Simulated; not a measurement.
# A series in volume per atom on LaMg3

Periodic Kohn-Sham DFT of a crystal at fixed atoms; pressure and stress are positive in compression; the energy is the free energy less that of spherical unpolarised free atoms; site moments are those in the method's own spheres, positive along +z. The results are calculated, by an electronic-structure code.

Cell of the first row (space group Fm-3m, No. 225):
```
LaMg3
1.0
      0.0000     3.6700     3.6700
      3.6700     0.0000     3.6700
      3.6700     3.6700     0.0000
La Mg
1 3
Direct
  0.00000 0.00000 0.00000
  0.50000 0.50000 0.50000
  0.25000 0.25000 0.25000
  0.75000 0.75000 0.75000
```

Settings of every row: method frozen-core PAW; functional LDA; relativity scalar; k mesh 9x9x9; filling fermi-dirac; smearing width 0.03 eV; wave cutoff 420 eV; paw set soft_2.

Atom start moment: 0 on all atoms.

Limits: PAW files made with PBE; no spin-orbit coupling on heavy atoms.

```
row  volume per atom (Å³)  pressure (GPa)
  1                24.716           -0.12
  2                25.768          -1.706
  3                26.293               ?
  4                26.556          -2.706
  5                27.345          -3.566
```

Question: what pressure should row 3 give?

Worked fit of pressure. Take u = (V_r/V)^(2/3) − 1 with V_r = 26.162 Å³ an atom, which is twice the finite (Eulerian) strain; such expansions in the strain, on which the Birch-Murnaghan equation of state is built, carry the rest volume and the bulk modulus. The shown rows have u = 0.03863, 0.01017, -0.00992, -0.02905. Least squares give pressure = −2.2246 + 49.741 × u + 122.71 × u² GPa; a straight line predicts inner rows, each left out in turn, worse (root mean square 0.089 against 9.9e-05 GPa). All shown rows lie on it to the printed digit. The withheld row has u = -0.00332, so the fit gives −2.2246 + 49.741 × (-0.00332) + 122.71 × (-0.00332)² = -2.388 GPa.

The calculation gave -2.389 GPa. The fit lies 0.001 GPa (0.029 % of the column's range) above it, one unit of the last digit.

Cost: 5 timed runs behind this (inputs of 4 atoms) took 7 to 32 s of wall time each (median 9.9 s), on one thread of Arm Neoverse V1. Launch command: `dft run input.yaml --threads 1 --pin off --max-ram 4096MiB --backend cpu --events-out ev --progress --plain --runs-dir out`. The hosts were shared with other jobs. The program was a development build.
